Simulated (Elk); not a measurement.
## KCl (Sylvite) under changes of volume

One of the cells (31.151 Å³/atom); the others are scaled copies at fixed shape and fractional positions:

```
K Cl
1.0
     0.00000    3.14647    3.14647
     3.14647    0.00000    3.14647
     3.14647    3.14647    0.00000
K Cl
1 1
Direct
  0.00000 0.00000 0.00000
  0.50000 0.50000 0.50000
```

* Program: Elk 11.2.3 (patched build)
* Functional: PBEsol
* Potentials or basis: APW+lo converged
* rgkmax: 10
* k mesh: 7 × 7 × 7
* Occupations: fermi-dirac, width 0.05 eV
* Spin: no spin polarisation

| volume (Å³/atom) | energy over the lowest point (meV/atom) | gap on the mesh (eV) |
| --- | --- | --- |
| 29.282 | 2.64 | 5.23 |
| 29.905 | 0.51 | 5.16 |
| 30.528 | 0.00 | 5.09 |
| 31.151 | ? | ? |
| 31.774 | 3.14 | 4.97 |
| 32.397 | 6.46 | 4.91 |
| 33.020 | 10.80 | 4.85 |

Q: What does the run at 31.151 Å³/atom give?

A: Energy over the lowest point 0.93 meV/atom; gap on the mesh 5.03 eV.

Worked out: A Birch-Murnaghan fit of order 3 (a polynomial in V^(-2/3)) to the other rows has its minimum at 30.42 Å³/atom with B0 = V·E''(V) = 18.4 GPa and B' = 4.9. It gives 0.93 meV/atom at 31.151 Å³/atom, against the run's 0.93. A straight line through the other rows of the gap, of slope -3.14 eV per unit of ln V (its deformation potential), gives 5.03 eV, against the run's 5.03.

Energies are extrapolated to zero smearing.

Caveats: an odd mesh through Γ misses points on the zone boundary, where band edges often lie (some runs).

Time and hardware: 7 timed runs behind this (PBEsol equation of state; inputs of 2 atoms) took 43 to 52 s of wall time each (median 47 s), on 2 threads of Arm Neoverse V1. Launch command: `OMP_NUM_THREADS=2 elk`. The hosts were shared with other jobs, which can slow a run.
